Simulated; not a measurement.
# TaRu: bands on a dense mesh

Is TaRu a metal, and what do its states look like over the zone? Levels and slopes are computed on a dense mesh; the geometry is as given.

Computed with an electronic-structure code (DFT PBE, scalar-relativistic, plane waves, PAW; levels and slopes on a dense k mesh at the converged density, unless a step's input says otherwise).

### 1 The system as given

Symmetry: Pm-3m, No. 221, cubic system. Conventional cell: a = 3.187 Å, b = 3.187 Å, c = 3.187 Å, α = 90.00°, β = 90.00°, γ = 90.00°. Ta (site symmetry m-3m) has 8 Ru at 2.76 Å as nearest neighbours. Ru (site symmetry m-3m) has 8 Ta at 2.76 Å as nearest neighbours.

Structure file:

```
CELL_PARAMETERS angstrom
3.18700 0.00000 0.00000
0.00000 3.18700 0.00000
0.00000 0.00000 3.18700
ATOMIC_POSITIONS crystal
Ta 0.50000 0.50000 0.50000
Ru 0.00000 0.00000 0.00000
```

The structure comes from the Crystallography Open Database and is not relaxed.

### 2 The run

Contents of input.yaml:

```yaml
crystal:
  lattice:
    - [3.187, 0.0, 0.0]
    - [0.0, 3.187, 0.0]
    - [0.0, 0.0, 3.187]
  atoms:
    - { symbol: Ta, position: [0.5, 0.5, 0.5] }
    - { symbol: Ru, position: [0.0, 0.0, 0.0] }
basis:
  ecutwfc: 420
kpoints:
  mp_grid: { grid: [12, 12, 12] }
hamiltonian:
  xc: pbe
scf:
  occupations: { method: gaussian, width: 0.05 }
output:
  forces: true
  eigenvalues: true
  eigenstates:
    nscf_kmesh: { grid: [34, 34, 34] }
    top_band: c6
    de_dk: true
    localisation: true
  stress: true
checkpoint:
  write: ck
  compress: false
  write_wavefunctions: false
  write_every: 100000
```

Launch:

```bash
$ dft run input.yaml --threads 1 --pin off --max-ram 3072MiB --backend cpu --events-out ev --progress --plain --runs-dir out
```

The program printed, cut to the lines that bear on the results:

```text
Warning: RAYON_NUM_THREADS=1 ignored (pool sized by the plan → 1); use --threads N
[...]
Pseudopotentials: kind: paw
Pseudopotential: Ta, paw, valence charge 13, recommended cutoff 420 eV (normal), Ta.paw
Pseudopotential: Ru, paw, valence charge 16, recommended cutoff 420 eV (normal), Ru.paw
Functional definition: PBE
[...]
Crystal: 2 atoms, lattice volume = 32.370 Å³
Basis set: ecut = 420 eV, 619 PW (Γ), exchange–correlation on 48×48×48 points (8 copies of the dense FFT grid, shifted against one another)
Bands: 19, of which v1, the nominal top of the filled ones, is band 15 counted from 1 (14 counted from 0)
Symmetry: 48 space group operations
Space group: Pm-3m (ITA 221), of the structure as read, at distance tolerance 3.2e-5 Å
k-points: 84 of 1728
[...]
SCF iter   1: F=—  HF=-15811.480536 eV  |F-HF|=—  |Δ(HF+E_count)|=         —  Δρ=3.16e-3  dr2=2.90e-3  ethr=1.77e-3  ⟨swp⟩=5.5  Hψ=6791  notcnv=0
[...]
SCF iter   8: F=-15811.481462 eV  HF=-15811.481462 eV  |F-HF|=0.00e0  |Δ(HF+E_count)|=  3.97e-10  Δρ=1.41e-7  dr2=2.40e-12  ethr=1.00e-12  ⟨swp⟩=6.1  Hψ=8732  notcnv=0
[...]
NSCF: frozen V_eff on 1140 k-points
SCF converged after 8 iterations
Free energy (F): -15811.481462 eV
[...]
E sigma→0 (E₀):  -15811.479348 eV
Entropy (-TS):   -0.004229 eV (-2.114 meV/atom)
Fermi energy:    21.113664 eV
[...]
--- Forces (eV/Å), atoms counted from 1 ---
  atom   1  Ta     0.00000000     0.00000000    -0.00000000
  atom   2  Ru    -0.00000000     0.00000000     0.00000000
[...]
--- Stress (GPa, compression-positive) ---
       -3.071523       0.000000       0.000000
        0.000000      -3.071523       0.000000
        0.000000       0.000000      -3.071523
  P = ⅓ Tr σ = -3.0715 GPa (-30.715 kbar)
--- Band table (eV; the first three rows and the last of 84) ---
  k-point 0: bands = ["-52.0460", "-47.5733", "-22.0255", "-22.0255", "-22.0255", "-13.9202", "-13.9202", "-13.9202", "12.3217", "15.2954", "15.2954", "18.7614", "18.7614", "18.7614", "22.0848", "22.0848", "25.0807", "25.0807", "25.0807"]
[...]
--- Fermi surface from the table of eigenstates, both spin states counted (twice the sheets' area in a run without spin) ---
  How far the three rows differ hints at the mesh's error and does not bound it.
  reading                E - E_F (eV)   area (Å⁻²)  resistivity times mean free path along x, y, z (Ω·m²), under one mean free path over the surface
  by tetrahedra                0.0121       60.114  5.0856e-16  5.0856e-16  5.0856e-16
  by the states' slopes        0.0050       58.534  5.2228e-16  5.2228e-16  5.2228e-16
  on every second point        0.0222       57.941  5.2763e-16  5.2763e-16  5.2763e-16
```

Run time: 35 s. Hardware: 1 thread of Arm Neoverse V1, shared host; peak memory 0.6 GiB.

### 3 What the table of eigenstates holds

Levels at named points, in eV from the Fermi level, on the 34×34×34 mesh:

```csv
band,Γ,R,M,X,lowest,highest
13,-2.36,-2.94,-0.37,-2.36,-3.62,-0.36
14,-2.36,-2.94,0.07,-2.35,-3.59,0.08
15,0.96,-0.29,0.47,-1.39,-1.71,0.96
16,0.96,-0.29,0.47,-0.05,-0.29,1.33
17,3.96,4.17,1.56,-0.05,-0.05,4.17
```

### 4 The Fermi surface

Band 14: three hole pockets centred at M (each 0.06 % of the zone) (the connections change within 0.03 eV of this level, so parts may join or part at narrow necks); mean Fermi speed 2.6 × 10⁵ m/s.
Band 15: a multiply connected open sheet, with filled and empty regions both running through the repeated zones in all directions (the band is filled at R and X and empty at Γ and M) (the connections change within 0.03 eV of this level, so parts may join or part at narrow necks).
Band 16: one electron pocket centred at R (1.6 % of the zone) and three electron pockets centred at X (each 1.6 % of the zone); mean Fermi speed 2.7 × 10⁵ m/s.

The sheets in more detail.

Band 14: Ru (74 %) and Ta (26 %). Band 15: Ru (66 %) and Ta (34 %). Band 16: Ru (53 %) and Ta (47 %).

Closed pockets.

The electron pocket of band 16 at R: about 0.29 Å⁻², so F = ħA/2πe ≈ 3.1 kT; it holds 0.033 electrons per cell.

In a rigid-band picture, lowering the level by 0.25 eV removes 0.61 electrons a cell and raising it adds 0.98; the density of states goes from 1.3 through 3.8 to 3.6 states/eV.

### 5 Results

```
                                                      quantity                   value
                 bands with resolved sheets at the Fermi level                       3
                          density of states at the Fermi level  3.8 states/eV per cell
intraband plasma frequencies, principal values in rising order     6.0, 6.0 and 6.0 eV
```

What this shows: Three bands cross the Fermi level with sheets large enough to resolve; this is a three-dimensional metal. Band 15 adds most to the density of states (2.6 states/eV), with a mean Fermi speed of 3.2 × 10⁵ m/s. Spin-orbit coupling is left out; with Ta it can split, shift or remove sheets. Necks and pockets thinner than about two mesh steps aren't resolved. Spin-orbit coupling is left out for Ta.
